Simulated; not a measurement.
# Ni2H, space group P3m1: a fixed-spin-moment curve

Program: the Python package of the program (0.2.0).

Run as a notebook:

**Cell 1**
```python
import dft as az
import pandas as pd
```

**Cell 2**
```python
XC = "pbesol"
ECUT = 420
K_SPACING = 0.24
SMEARING = "fermi_dirac"
SIGMA = 0.15
```

**Cell 3**
```python
system = (
    az.Lattice.of([2.515561, 0.0, 0.0], [-1.25778, 2.17854, 0.0], [0.0, 0.0, 4.183708])
    .atom("Ni", [2 / 3, 1 / 3, 0.288695])
    .atom("Ni", [0.0, 0.0, 0.770568])
    .atom("H", [1 / 3, 2 / 3, 0.024735])
)
```

**Cell 4**
```python
system.resolved().tree()["lattice"]
```
Output:
```text
((2.515561, 0.0, 0.0), (-1.25778, 2.17854, 0.0), (0.0, 0.0, 4.183708))
```

**Cell 5**
```python
calculation = system.calculation()
calculation = calculation.functional(XC).basis(ECUT)
calculation = calculation.kpoints(spacing=K_SPACING)
calculation = calculation.occupations(SMEARING, width=SIGMA)
# a hard lock holds the total moment, with one Fermi level a spin
rows = []
for total in [0.0, 0.6, 1.2, 1.8, 2.4, 3.0, 3.6]:
    summary = calculation.spin("collinear", total=total, lock="hard").run(threads=1).report
    up, down = summary["spin_fermi_energies_ev"]
    rows.append((total, summary["free_energy_ev"], up - down, summary["absolute_magnetization_mub"]))
reference = rows[0][1]
rows = [(m, 1000 * (e - reference), split, size) for m, e, split, size in rows]
print(pd.DataFrame(rows, columns=["total muB", "F - F(0) meV", "EF up - down eV", "absolute muB"]).round(4).to_string(index=False))
best = min(rows, key=lambda row: row[1])
print(f"lowest at {best[0]} muB per cell, {best[1]:.1f} meV against the first point")
```
Output:
```text
RunWarning: this spin-polarised run has no starting moment large enough to seed its density, and nothing else in its deck makes the two spin channels differ, so an SCF from that start keeps the magnetisation at zero until it first converges, unless a state [...]
DeckWarning: where an SCF of this run starts from atoms to list the orders of its open shells, H (site 2, from 0) starts with 1.00 μB on its 1s shell, in the place of the 1.20 μB that the deck gives it: its open shells can hold no more by Hund's first rule. [...]
 total muB  F - F(0) meV  EF up - down eV  absolute muB
       0.0        0.0000           0.0000        0.0000
       0.6       12.0552           0.1057        0.6504
       1.2       91.0851           0.4924        1.2500
       1.8      340.1198           1.2438        1.8125
       2.4      900.0733           2.5028        2.4000
       3.0     1900.6807           4.2515        3.0000
       3.6     3362.7605           5.3602        3.6000
lowest at 0.0 muB per cell, 0.0 meV against the first point
```

The lowest point lies at 0 μB a cell, the first of the scan; at 3.6 μB the energy is 3363 meV above the lowest.

What to keep in mind:
- The mesh is modest for a metal, so energies can be off by several to tens of meV an atom and pressures by half a GPa or more; differences at equal mesh fare better.
- Within a few hundredths of an angstrom the cell has the higher group P-3m1; the lower one is a small distortion.
- A Fermi-Dirac width this large means warm electrons, whose thermal share enters the free energy.
- The structure comes from a database of computed cells and needn't be a stable or known phase.
- Warnings are shown shortened and without file and line.
- Only points where the Fermi levels of the two spins meet (minima, maxima and zero moment) are free solutions; a shallow minimum can lie between the points.
- It ran for 2.5 min on 1 thread of Arm Neoverse V2, with other jobs on the host, peak memory 0.55 GiB.
